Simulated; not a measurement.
Cell and atoms are relaxed with the symmetry kept. Start:

```
CELL_PARAMETERS angstrom
0.00000 3.25100 3.25100
3.25100 0.00000 3.25100
3.25100 3.25100 0.00000
ATOMIC_POSITIONS crystal
In 0.25000 0.25000 0.25000
In 0.75000 0.75000 0.75000
Au 0.00000 0.00000 0.00000
```

These are results of DFT PBEsol, scalar-relativistic, plane waves, PAW, not measurements.

Plane waves to 420 eV, a k mesh through Γ of 12×12×12 on the computed 3-atom cell and Gaussian smearing (0.10 eV); no spin polarisation.

Q: What does it relax to?

A: The volume goes up by 0.40 Å³/atom to 23.31 Å³/atom, and the energy falls by 1.4 meV/atom. Final structure:
```
CELL_PARAMETERS angstrom
0.00000 3.26999 3.26999
3.26999 0.00000 3.26999
3.26999 3.26999 0.00000
ATOMIC_POSITIONS crystal
In 0.25000 0.25000 0.25000
In 0.75000 0.75000 0.75000
Au 0.00000 0.00000 0.00000
```

Course of the relaxation (steps run on the plane waves of an earlier cell, and the basis is chosen afresh near the end, so energy and pressure can step there; trial steps that raised the energy were taken back; energies are free energies):

| step | E − E_final (meV/atom) | P (GPa) | V (Å³/atom) |
| --- | --- | --- | --- |
| 1 | 1.4 | 1.18 | 22.91 |
| 2 | 0.8 | -0.73 | 23.57 |
| 3 | 0.1 | -0.05 | 23.31 |
| 4 | 0.0 | -0.05 | 23.31 |

Spin–orbit coupling is left out, which can shift energies with elements as heavy as these.

Run time: a run of the PBEsol cell relaxation behind this (3 atoms in its input) took 27 s on one thread of Arm Neoverse V2, with a peak memory of 0.41 GiB. The command was `dft run input.yaml --threads 1 --pin off --max-ram 2560MiB --backend cpu --events-out ev --progress --plain --runs-dir out`. The host was shared, so the time is rough. The program was a development build.
